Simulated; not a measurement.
## Sr₃Mg: what symmetry allows forces and stress to be

```
Sr Mg
1.0
     4.41834    0.00000    0.00000
     0.00000    6.53617    0.05458
     0.00000    0.05847    6.45635
Sr Mg
3 1
Cartesian
  0.0000 0.1240 0.1311
  2.2092 -0.0647 3.1386
  2.2092 3.2552 5.2637
  0.0000 3.3191 2.2818
```

Method: DFT PBE, scalar-relativistic, plane waves, PAW.

Cutoff 420 eV; k points 10×8×6 on the computed 4-atom cell (Γ-centred); Gaussian smearing, width 0.10 eV; no spin polarisation.

This distorted cell has space group Pm, with 2 operations.

Question: Without a calculation: in which directions can each atom feel a force?

Answer: A force must be left unchanged by every operation that keeps its atom in place, so it lies in the space that those operations leave fixed. Atoms that the group maps onto each other feel forces of one size.
```json
{"atom": "Sr1", "site symmetry": "m", "operations at the site": "2", "equivalent to atom": "1", "allowed force (Cartesian)": "in the plane normal to (1.00, 0.00, 0.00)"}
{"atom": "Sr2", "site symmetry": "m", "operations at the site": "2", "equivalent to atom": "2", "allowed force (Cartesian)": "in the plane normal to (1.00, 0.00, 0.00)"}
{"atom": "Sr3", "site symmetry": "m", "operations at the site": "2", "equivalent to atom": "3", "allowed force (Cartesian)": "in the plane normal to (1.00, 0.00, 0.00)"}
{"atom": "Mg4", "site symmetry": "m", "operations at the site": "2", "equivalent to atom": "4", "allowed force (Cartesian)": "in the plane normal to (1.00, 0.00, 0.00)"}
```

That leaves 8 independent force components of 12, tied by 2 conditions that the forces sum to zero, so 6 remain. A relaxation in this cell that keeps the symmetry moves the atoms in these directions alone.

Question: And the stress tensor?

Answer: It must be invariant under the point group, which leaves 4 independent components: xz, xy vanish.

Question: Do the computed values obey this?

Answer: Yes. Forces (eV/Å):
```
Sr1  0.000 -0.243 -0.382
Sr2  0.000  0.105  0.078
Sr3  0.000  0.176  0.389
Mg4  0.000 -0.038 -0.086
```

Stress (GPa, compression positive, xx yy zz yz xz xy): -0.79 -0.44 0.74 -0.53 0.00 0.00. The program imposes the same operations on density, forces and stress, so this confirms the analysis and is no independent test of the calculation.

Run time: the PBE single point behind this (4 atoms in its input) took 44 s (wall time) on one thread (processor not recorded). Command: `dft run input.yaml --threads 1 --pin off --max-ram 1331MiB --backend cpu --events-out ev --progress --plain --runs-dir out`. The program was a development build.
